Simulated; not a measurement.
# YbS (Fm-3m): a series of runs

One crystal, YbS, is run at these levels: PBEsol+U; tasks: projected density of states.

Program: an electronic-structure code. These are calculated values, not measurements. Logs are shortened: lines on timing, memory, paths and dates and some standing lists are left out, and cuts for length are marked.

**1. The crystal as given**

The structure is cubic, space group Fm-3m (No. 225). The conventional cell has a = 5.677 Å, b = 5.677 Å, c = 5.677 Å, α = 90.00°, β = 90.00°, γ = 90.00°. Yb (site symmetry m-3m) is surrounded by 6 S at 2.84 Å. S (site symmetry m-3m) has 6 Yb at 2.84 Å as nearest neighbours.

**2. Projected density of states, PBEsol+U, collinear spin, ferromagnetic start**

Input file input.yaml:

```yaml
crystal:
  lattice:
    - [0.0, 2.8385, 2.8385]
    - [2.8385, 0.0, 2.8385]
    - [2.8385, 2.8385, 0.0]
  atoms:
    - { symbol: Yb, position: [0.5, 0.5, 0.5], spin: 1.0 }
    - { symbol: S, position: [0.0, 0.0, 0.0] }
hamiltonian:
  xc: pbesol
  pseudopotentials: { kind: paw }
  hubbard: { sites: [{ species: Yb, l: f, u_eff: 6.0 }] }
magnetization:
  spin_polarized: true
kpoints:
  mp_grid: { grid: [8, 8, 8] }
scf:
  occupations: { method: fermi_dirac, width: 0.05 }
  n_extra_bands: 6
output:
  forces: true
  stress: true
  eigenvalues: true
  dos: { projected: true, de: 0.05, nscf_kmesh: { grid: [12, 12, 12] } }
```

Potentials or basis: built-in PAW.

The run is started by

```sh
$ dft run input.yaml --threads 2 --pin off --max-ram 5632MiB --backend cpu --events-out ev --progress --plain --runs-dir out
```

What it wrote:

```text
Warning: RAYON_NUM_THREADS=2 ignored (pool sized by the plan → 2); use --threads N
Yb: projections on atomic orbitals take those of the free atom [Kr 4d10] 4f14 5s2 5p6 5d0 6s2, of charge +0.00 (hamiltonian.pseudopotentials.projection_atoms); the dataset's partial waves leave at most 1.5e-4 of an orbital's norm unspanned inside its sphere
S: projections on atomic orbitals take those of the free atom [Ne] 3s2 3p4, of charge +0.00 (hamiltonian.pseudopotentials.projection_atoms); the dataset's partial waves leave at most 1.6e-7 of an orbital's norm unspanned inside its sphere
scf.n_extra_bands = 6 over 15 filled bands (N_el = 30.0): the run solves 21 bands
Engine: dft, aarch64-unknown-linux-gnu
Pseudopotentials: kind: paw
Pseudopotential: Yb, paw, valence charge 24, recommended cutoff 420 eV (normal), Yb.paw
Pseudopotential: S, paw, valence charge 6, recommended cutoff 420 eV (normal), S.paw
Functional definition: PBEsol
  exchange = pbesol_x
  correlation = pbesol_c
Crystal: 2 atoms, lattice volume = 45.740 Å³
Basis set: ecut = 420 eV, 893 PW (Γ), exchange–correlation on 54×54×54 points (8 copies of the dense FFT grid, shifted against one another)
Bands: 22, of which v1, the nominal top of the filled ones, is band 15 counted from 1 (14 counted from 0)
Symmetry: 48 space group operations
Space group: Fm-3m (ITA 225), of the structure as read, at distance tolerance 3.6e-5 Å
Magnetic group: BNS 225.116 (UNI 1618), of the structure as read, at distance tolerance 3.6e-5 Å
k-points: 29 of 512
Non-local potential: Yb, projectors of the file, l = 0: 3, l = 1: 2, l = 2: 2, l = 3: 3
Non-local potential: S, projectors of the file, l = 0: 2, l = 1: 2, l = 2: 2
PAW form: soft (Blöchl's): semilocal exchange-correlation on the pseudo side does not see the compensation charge
PAW frozen core: Yb, regenerated for the run's functional, and the local potential with it (the file was generated under x = pbe(κ = 0.804, μ = 0.2195149727645171), c = pbe(β = 0.06672455060314922))
PAW frozen core: S, regenerated for the run's functional, and the local potential with it (the file was generated under x = pbe(κ = 0.804, μ = 0.2195149727645171), c = pbe(β = 0.06672455060314922))
PAW one-centre angular grid: Yb, 590 points (default); XC on 64 Gauss nodes
PAW one-centre angular grid: S, 110 points (default); XC on 64 Gauss nodes
Initial density: superposition of atomic densities (chi_scale 0.1, normalization cell)
Initial wavefunctions: pseudopotential atomic-orbital guess
Functional: x = pbesol(κ = 0.804, μ = 0.12345679012345678), c = pbesol(β = 0.046)
SCF iter   1: F=—  HF=-14564.049832 eV  |F-HF|=—  |Δ(HF+E_count)|=         —  Δρ=4.89e-2 (↑4.89e-2 ↓1.69e-2)  dr2=2.13e0  dr2_m=1.54e-1  M=0.711 μB ∫|m|=0.720 μB  β_m=0.30  ethr=3.10e-3  ⟨swp⟩=5.5  Hψ=6336  notcnv=0  defer=1
preconditioner: auto → Kerker (q_TF=auto, 2.543 Å⁻¹)  [metal: Δε(μ)=0.024 eV  Ē_g=13.402 eV  σ=0.050 eV  W_gap=0.12  n_scr=14 (ndim 8)  ℏωp=29.1 eV  f_vac=0.000  D(μ)=1.39/eV (n_scr^D=14)]
spin=Collinear: Kerker preconditioning applied to the charge; magnetization (m = ρ↑ − ρ↓) channel mixes plain (no charge-response kernel on spin).
SCF iter   2: F=—  HF=-14563.951867 eV  |F-HF|=—  |Δ(HF+E_count)|=   9.80e-2  Δρ=2.98e-2 (↑2.98e-2 ↓1.11e-2)  dr2=8.27e-1  dr2_m=8.92e-2  M=0.700 μB ∫|m|=0.704 μB  β_m=0.43  ethr=3.10e-3  ⟨swp⟩=2.2  Hψ=2462  notcnv=0
preconditioner: auto → none  [insulator: Δε(μ)=0.156 eV  Ē_g=14.129 eV  σ=0.050 eV  W_gap=0.52  n_scr=14 (ndim 8)  ℏωp=29.1 eV  f_vac=0.000  D(μ)=1.04/eV (n_scr^D=8)  ε∞_Penn≈5.2]
SCF iter   3: F=—  HF=-14563.697418 eV  |F-HF|=—  |Δ(HF+E_count)|=   2.54e-1  Δρ=1.25e-2 (↑1.25e-2 ↓8.29e-3)  dr2=1.55e-1  dr2_m=2.41e-3  M=0.746 μB ∫|m|=0.755 μB  β_m=0.44  ethr=2.76e-3  ⟨swp⟩=3.2  Hψ=2542  notcnv=0
SCF iter   4: F=—  HF=-14563.886450 eV  |F-HF|=—  |Δ(HF+E_count)|=   1.89e-1  Δρ=6.81e-3 (↑2.53e-3 ↓6.81e-3)  dr2=1.40e-2  dr2_m=5.99e-3  M=0.699 μB ∫|m|=0.703 μB  β_m=0.44  ethr=5.16e-4  ⟨swp⟩=2.8  Hψ=3110  notcnv=0
SCF iter   5: F=—  HF=-14563.955767 eV  |F-HF|=—  |Δ(HF+E_count)|=   6.93e-2  Δρ=7.73e-3 (↑2.00e-3 ↓7.73e-3)  dr2=1.40e-2  dr2_m=8.92e-3  M=0.667 μB ∫|m|=0.672 μB  β_m=0.31  ethr=4.66e-5  ⟨swp⟩=2.1  Hψ=2515  notcnv=0
SCF iter   6: F=—  HF=-14564.030204 eV  |F-HF|=—  |Δ(HF+E_count)|=   7.44e-2  Δρ=2.48e-3 (↑1.79e-3 ↓2.48e-3)  dr2=1.12e-3  dr2_m=1.64e-3  M=0.638 μB ∫|m|=0.643 μB  β_m=0.58  ethr=4.65e-5  ⟨swp⟩=2.8  Hψ=2803  notcnv=0
SCF iter   7: F=—  HF=-14564.145728 eV  |F-HF|=—  |Δ(HF+E_count)|=   1.16e-1  Δρ=3.87e-4 (↑2.10e-4 ↓3.87e-4)  dr2=8.32e-5  dr2_m=5.75e-6  M=0.586 μB ∫|m|=0.597 μB  β_m=0.73  ethr=3.73e-6  ⟨swp⟩=3.0  Hψ=3345  notcnv=0
SCF iter   8: F=—  HF=-14564.182997 eV  |F-HF|=—  |Δ(HF+E_count)|=   3.73e-2  Δρ=8.75e-4 (↑1.15e-4 ↓8.75e-4)  dr2=2.96e-4  dr2_m=7.83e-5  M=0.567 μB ∫|m|=0.584 μB  β_m=0.73  ethr=2.77e-7  ⟨swp⟩=3.1  Hψ=2947  notcnv=0
SCF iter   9: F=—  HF=-14564.638401 eV  |F-HF|=—  |Δ(HF+E_count)|=         —  Δρ=7.69e-2 (↑3.09e-2 ↓7.69e-2)  dr2=8.36e-1  dr2_m=1.21e0  M=-0.090 μB ∫|m|=0.192 μB  β_m=0.73  ethr=2.77e-7  ⟨swp⟩=3.1  Hψ=2612  notcnv=0
Mixer restart at iter 9: flushing history
SCF iter  10: F=—  HF=-14566.112783 eV  |F-HF|=—  |Δ(HF+E_count)|=    1.47e0  Δρ=4.62e-2 (↑4.62e-2 ↓1.30e-2)  dr2=1.28e0  dr2_m=1.27e-1  M=-0.086 μB ∫|m|=0.264 μB  β_m=0.68  ethr=2.77e-7  ⟨swp⟩=6.5  Hψ=7125  notcnv=0
SCF iter  11: F=—  HF=-14566.529420 eV  |F-HF|=—  |Δ(HF+E_count)|=   4.17e-1  Δρ=4.31e-2 (↑4.31e-2 ↓3.77e-2)  dr2=2.40e0  dr2_m=3.14e-3  M=-0.000 μB ∫|m|=0.042 μB  β_m=0.50  ethr=2.77e-7  ⟨swp⟩=5.8  Hψ=6864  notcnv=0
SCF iter  12: F=—  HF=-14565.325597 eV  |F-HF|=—  |Δ(HF+E_count)|=    1.20e0  Δρ=1.10e-2 (↑1.10e-2 ↓3.37e-3)  dr2=7.95e-2  dr2_m=6.31e-3  M=-0.001 μB ∫|m|=0.095 μB  β_m=0.75  ethr=2.77e-7  ⟨swp⟩=5.9  Hψ=6954  notcnv=0
SCF iter  13: F=—  HF=-14565.450327 eV  |F-HF|=—  |Δ(HF+E_count)|=   1.25e-1  Δρ=8.99e-3 (↑8.99e-3 ↓6.84e-3)  dr2=1.22e-1  dr2_m=6.27e-4  M=-0.000 μB ∫|m|=0.029 μB  β_m=0.62  ethr=2.77e-7  ⟨swp⟩=6.1  Hψ=6751  notcnv=0
SCF iter  14: F=—  HF=-14565.422526 eV  |F-HF|=—  |Δ(HF+E_count)|=   2.78e-2  Δρ=7.66e-3 (↑7.66e-3 ↓3.59e-3)  dr2=5.02e-2  dr2_m=1.87e-3  M=-0.000 μB ∫|m|=0.021 μB  β_m=0.57  ethr=2.77e-7  ⟨swp⟩=3.1  Hψ=4052  notcnv=0
SCF iter  15: F=—  HF=-14565.415446 eV  |F-HF|=—  |Δ(HF+E_count)|=   7.08e-3  Δρ=9.58e-4 (↑3.99e-4 ↓9.58e-4)  dr2=2.12e-4  dr2_m=1.82e-4  M=-0.000 μB ∫|m|=0.023 μB  β_m=0.73  ethr=2.77e-7  ⟨swp⟩=6.0  Hψ=5171  notcnv=0
SCF iter  16: F=—  HF=-14565.416306 eV  |F-HF|=—  |Δ(HF+E_count)|=   8.60e-4  Δρ=6.66e-4 (↑1.66e-4 ↓6.66e-4)  dr2=1.12e-4  dr2_m=7.05e-5  M=0.000 μB ∫|m|=0.004 μB  β_m=0.87  ethr=2.77e-7  ⟨swp⟩=2.3  Hψ=2662  notcnv=0
Bands: 21, of which v1, the nominal top of the filled ones, is band 15 counted from 1 (14 counted from 0)
Initial density: handed on by an earlier stage of this run
iter 1 solved again at ethr=4.40e-7 eV; its pass at ethr=3.33e-6 eV (dr2=1.32e-4 eV) is discarded
SCF iter   1: F=—  HF=-14565.416313 eV  |F-HF|=—  |Δ(HF+E_count)|=         —  Δρ=7.15e-4 (↑1.22e-4 ↓7.15e-4)  dr2=1.59e-4  dr2_m=6.95e-5  M=0.000 μB ∫|m|=0.004 μB  ethr=4.40e-7  ⟨swp⟩=1.2  Hψ=10349  notcnv=0
eigensolver tolerance schedule calibrated: the retry pair's looser diagonalisation under-reported the residual by θ = 0.15 (0.17/decade); ethr = c·dr2/N_el runs at the constant in force after the calibration composes with the one it found (an armed cap, an earlier calibration), c = 3.4e-2
iteration 1: the SCF starts in the orbital order of the open f shells that the search before it chose, by its bands or by converging an SCF in each of two, with that order's moments; no other order was found more than 0.2 meV higher (one found slightly lower counts as degenerate)
preconditioner: auto → none  [insulator: Δε(μ)=0.834 eV  Ē_g=12.213 eV  σ=0.050 eV  W_gap=1.00  n_scr=14 (ndim 8)  ℏωp=29.1 eV  f_vac=0.000  D(μ)=0.00/eV (n_scr^D=0)  ε∞_Penn≈6.7]
SCF iter   2: F=—  HF=-14565.416929 eV  |F-HF|=—  |Δ(HF+E_count)|=   6.16e-4  Δρ=9.99e-4 (↑9.99e-4 ↓9.11e-4)  dr2=1.39e-3  dr2_m=1.50e-6  M=0.000 μB ∫|m|=0.001 μB  β_m=0.30  ethr=1.79e-7  ⟨swp⟩=3.2  Hψ=2769  notcnv=0
SCF iter   3: F=—  HF=-14565.416456 eV  |F-HF|=—  |Δ(HF+E_count)|=   4.72e-4  Δρ=4.98e-4 (↑4.31e-4 ↓4.98e-4)  dr2=3.20e-4  dr2_m=8.90e-7  M=0.000 μB ∫|m|=0.001 μB  β_m=0.25  ethr=1.79e-7  ⟨swp⟩=3.2  Hψ=2810  notcnv=0
SCF iter   4: F=—  HF=-14565.416302 eV  |F-HF|=—  |Δ(HF+E_count)|=   1.55e-4  Δρ=4.86e-5 (↑4.86e-5 ↓3.57e-5)  dr2=2.13e-7  dr2_m=7.12e-7  M=0.000 μB ∫|m|=0.001 μB  β_m=0.63  ethr=1.79e-7  ⟨swp⟩=3.0  Hψ=2707  notcnv=0
SCF iter   5: F=—  HF=-14565.416303 eV  |F-HF|=—  |Δ(HF+E_count)|=   1.06e-6  Δρ=1.98e-5 (↑6.02e-6 ↓1.98e-5)  dr2=2.26e-7  dr2_m=2.81e-8  M=0.000 μB ∫|m|=0.000 μB  β_m=0.59  ethr=1.12e-10  ⟨swp⟩=8.3  Hψ=6957  notcnv=0
iter 6 did not close the SCF: its close was put off for a magnetic moment that had not settled (scf_convergence_deferred on its scf_iter line)
SCF iter   6: F=-14565.416303 eV  HF=-14565.416303 eV  |F-HF|=1.11e-8  |Δ(HF+E_count)|=   2.60e-8  Δρ=4.25e-6 (↑4.25e-6 ↓2.83e-6)  dr2=1.96e-8  dr2_m=2.59e-9  M=0.000 μB ∫|m|=0.000 μB  β_m=0.57  ethr=1.12e-10  ⟨swp⟩=3.0  Hψ=5083  notcnv=0
iter 7 did not close the SCF: its close was put off for a magnetic moment that had not settled (scf_convergence_deferred on its scf_iter line)
SCF iter   7: F=-14565.416303 eV  HF=-14565.416303 eV  |F-HF|=2.66e-10  |Δ(HF+E_count)|=   1.43e-9  Δρ=1.86e-6 (↑6.76e-7 ↓1.86e-6)  dr2=1.04e-9  dr2_m=6.08e-10  M=0.000 μB ∫|m|=0.000 μB  β_m=0.60  ethr=2.20e-11  ⟨swp⟩=2.6  Hψ=4208  notcnv=0
iter 8 did not close the SCF: its close was put off for a magnetic moment that had not settled (scf_convergence_deferred on its scf_iter line)
SCF iter   8: F=-14565.416303 eV  HF=-14565.416303 eV  |F-HF|=9.28e-11  |Δ(HF+E_count)|=  8.88e-10  Δρ=4.57e-7 (↑3.59e-7 ↓4.57e-7)  dr2=1.26e-11  dr2_m=6.65e-11  M=0.000 μB ∫|m|=0.000 μB  β_m=0.80  ethr=1.17e-12  ⟨swp⟩=1.4  Hψ=3342  notcnv=0
SCF iter   9: F=-14565.416303 eV  HF=-14565.416303 eV  |F-HF|=3.64e-12  |Δ(HF+E_count)|=  1.35e-10  Δρ=2.87e-8 (↑2.33e-8 ↓2.87e-8)  dr2=7.34e-14  dr2_m=2.63e-13  M=0.000 μB ∫|m|=0.000 μB  ethr=1.00e-12  ⟨swp⟩=1.1  Hψ=2832  notcnv=0
SCF 1 converged in 9 iterations: F = -14565.416303 eV  dr2 = 7.34e-14
NSCF: frozen V_eff on 72 k-points
SCF converged after 25 iterations (16 of them in the search for the orbital order of the open f shells)
Magnetization: 0.0000 μB (15.0000 up, 15.0000 down)
Absolute magnetization: 0.0000 μB (∫|ρ↑−ρ↓|, with the PAW one-centre terms)
Spin contamination: 0.0000 ħ² per cell (⟨S²⟩ above its minimum at these occupations)
Per-site moments (μB) at R_I (Å): [(-3.0204905586590937e-9, 1.1708812499999999), (-2.8399011377864105e-7, 1.1708812499999999)]
Free energy (F): -14565.416303 eV
Harris-Foulkes:  -14565.416303 eV  (|F-HF|=3.64e-12)
Internal energy: -14565.416300 eV  (E = F + TS)
E sigma→0 (E₀):  -14565.416301 eV
Entropy (-TS):   -0.000003 eV (-0.001 meV/atom)
Fermi energy:    10.949640 eV
--- Per-component energies (eV) ---
  E_band       = 34.052565
  E_kinetic    = 461.541015
  E_local      = -6372.038107  (includes V_loc(G=0)·N_el)
  E_nonlocal   = 595.340630
  E_hartree    = 2791.874077
  E_xc         = -258.394063
  E_vxc        = -290.476984  (∫ρ·V_xc dr)
  E_hubbard    = 0.161764  (on-site DFT+U / exact-exchange correction)
  E_vhub       = -41.514017  (the Hubbard potential's part of the band-sum identity)
  E_paw        = -7828.451343  (= ΣΔE_a)
  E_vpaw       = 97.451894  (= ΣTr[D̂ρ^β])
  E_aug_tail   = 0.000004  (compensation charges beyond the density's cutoff)
  E_ewald      = -3956.641420
  E_core_change = 1.191143  (= ΣΔE_core)
  E_smearing   = -0.000003  (= −TS)
  E_closure    = -0.000000  (closes the sum)
  Σ components = -14565.416303   (vs F -14565.416303, Δ=0.00e0)
--- Forces (eV/Å), atoms counted from 1 ---
  atom   1  Yb     0.00000000    -0.00000000     0.00000000
  atom   2  S     -0.00000000     0.00000000    -0.00000000
  max |Σ_I F_I| component: 1.25e-28 eV/Å
--- Stress (GPa, compression-positive) ---
       -2.413622       0.000000      -0.000000
        0.000000      -2.413622      -0.000000
        0.000000      -0.000000      -2.413622
  P = ⅓ Tr σ = -2.4136 GPa (-24.136 kbar)
--- Band table (eV; the first three rows and the last of 58) ---
  k-point 0 ↑: bands = ["-38.8219", "-11.3186", "-11.3186", "-11.3186", "-2.1983", "8.6435", "8.6435", "8.6435", "9.6643", "9.8133", "9.8133", "9.8133", "10.5252", "10.5252", "10.5252", "12.8640", "13.6301", "13.6301", "13.6301", "14.6385", "14.6385"]
  k-point 1 ↑: bands = ["-38.8210", "-11.3574", "-11.3217", "-11.3217", "-2.0584", "8.1555", "8.5501", "8.5501", "9.6726", "9.7950", "9.7950", "9.8138", "10.1877", "10.3109", "10.3109", "13.3842", "13.9491", "13.9491", "14.0603", "15.1984", "15.1984"]
  k-point 2 ↑: bands = ["-38.8188", "-11.4486", "-11.3291", "-11.3291", "-1.7041", "7.0870", "8.3013", "8.3013", "9.6867", "9.7542", "9.7542", "9.8152", "9.9224", "9.9965", "9.9965", "13.6823", "14.7784", "14.7784", "15.6051", "16.5705", "16.5705"]
  k-point 28 ↓: bands = ["-38.8138", "-11.4519", "-11.4519", "-11.4089", "-1.3331", "7.3899", "7.5939", "7.5939", "9.7432", "9.7432", "9.7656", "9.7656", "9.7910", "9.7995", "9.8860", "14.4498", "14.4498", "15.4046", "17.3030", "18.2030", "20.0690"]
Occupation matrices written to <dir>
```

Run time: 26 s. Hardware: 2 threads of Arm Neoverse V2, shared host; peak memory 0.38 GiB.

Results:

```yaml
Free_energy: -14565.4163 eV
Pressure: -2.4 GPa
Band_gap_on_the_k_mesh: 0.84 eV, indirect (least direct gap 1.21 eV)
Net_moment: 0.00 μB per cell
Absolute_moment: 0.00 μB per cell
```

Levels at points of the mesh, in eV from the valence-band top:
Spin up:
```csv
k point,band 13,band 14,band 15,band 16,band 17,band 18
"(0.00, 0.00, 0.00)",0.00,0.00,0.00,2.34,3.10,3.10
"(0.00, 0.00, -0.50)",-0.74,-0.71,-0.71,4.25,5.74,6.37
"(0.00, -0.50, -0.50)",-0.73,-0.37,-0.37,0.84,4.09,5.46
```
Spin down:
```
             k point  band 11  band 12  band 13  band 14  band 15  band 16  band 17  band 18  band 19  band 20
  (0.00, 0.00, 0.00)    -0.71    -0.71     0.00     0.00     0.00     2.34     3.10     3.10     3.10     4.11
 (0.00, 0.00, -0.50)    -0.83    -0.74    -0.74    -0.71    -0.71     4.25     5.74     6.37     6.37     8.04
(0.00, -0.50, -0.50)    -0.76    -0.76    -0.73    -0.37    -0.37     0.84     4.09     5.46     7.37     7.64
```

States per cell in windows of 0.5 eV (zero at the valence-band top; states under -8 eV left out):
```csv
from (eV),up,down,Yb 4f up,Yb 4f down,Yb 5d up,Yb 5d down,S 3p up,S 3p down
-8.0,0.00,0.00,0.00,0.00,0.00,0.00,0.00,0.00
-7.5,0.00,0.00,0.00,0.00,0.00,0.00,0.00,0.00
-7.0,0.00,0.00,0.00,0.00,0.00,0.00,0.00,0.00
-6.5,0.00,0.00,0.00,0.00,0.00,0.00,0.00,0.00
-6.0,0.00,0.00,0.00,0.00,0.00,0.00,0.00,0.00
-5.5,0.00,0.00,0.00,0.00,0.00,0.00,0.00,0.00
-5.0,0.02,0.02,0.00,0.00,0.01,0.01,0.01,0.01
-4.5,0.23,0.23,0.00,0.00,0.06,0.06,0.14,0.14
-4.0,0.47,0.47,0.01,0.01,0.09,0.09,0.31,0.31
-3.5,0.24,0.24,0.01,0.01,0.03,0.03,0.17,0.17
-3.0,1.00,1.00,0.04,0.04,0.18,0.18,0.75,0.75
-2.5,0.98,0.98,0.13,0.13,0.13,0.13,0.71,0.71
-2.0,0.05,0.05,0.02,0.02,0.00,0.00,0.03,0.03
-1.5,0.00,0.00,0.00,0.00,0.00,0.00,0.00,0.00
-1.0,6.50,6.50,6.37,6.37,0.05,0.05,0.07,0.07
-0.5,0.50,0.50,0.40,0.40,0.02,0.02,0.08,0.08
0.0,0.00,0.00,0.00,0.00,0.00,0.00,0.00,0.00
0.5,0.00,0.00,0.00,0.00,0.00,0.00,0.00,0.00
1.0,0.04,0.04,0.00,0.00,0.03,0.03,0.00,0.00
1.5,0.08,0.08,0.00,0.00,0.07,0.07,0.01,0.01
2.0,0.12,0.12,0.00,0.00,0.10,0.10,0.01,0.01
2.5,0.20,0.20,0.00,0.00,0.15,0.15,0.02,0.02
3.0,0.28,0.28,0.00,0.00,0.19,0.19,0.02,0.02
3.5,0.34,0.34,0.00,0.00,0.22,0.22,0.03,0.03
4.0,0.34,0.34,0.00,0.00,0.20,0.20,0.02,0.02
4.5,0.53,0.53,0.00,0.00,0.31,0.31,0.04,0.04
5.0,0.63,0.63,0.00,0.00,0.35,0.35,0.06,0.06
5.5,0.69,0.69,0.00,0.00,0.42,0.42,0.07,0.07
6.0,0.56,0.56,0.00,0.00,0.38,0.38,0.06,0.06
6.5,0.72,0.72,0.00,0.00,0.48,0.48,0.06,0.06
7.0,0.66,0.66,0.00,0.00,0.40,0.40,0.04,0.04
7.5,0.45,0.45,0.00,0.00,0.19,0.19,0.03,0.03
```

Eigenvalues of the final occupation matrices:
| site | spin | trace | eigenvalues |
| --- | --- | --- | --- |
| site 1 | 1 | 6.97 | 0.99 0.99 0.99 1.00 1.00 1.00 1.00 |
| site 1 | 2 | 6.97 | 0.99 0.99 0.99 1.00 1.00 1.00 1.00 |

Caveat: the magnetic or orbital state may not be the lowest; spin-orbit coupling is left out, which moves the levels of the heavy elements; the PAW data sets come from PBE, with cores solved anew for the run's functional, which leaves a small shift of forces and pressure. A k mesh can miss the band edges.

(Continued in part 2 of 2.)
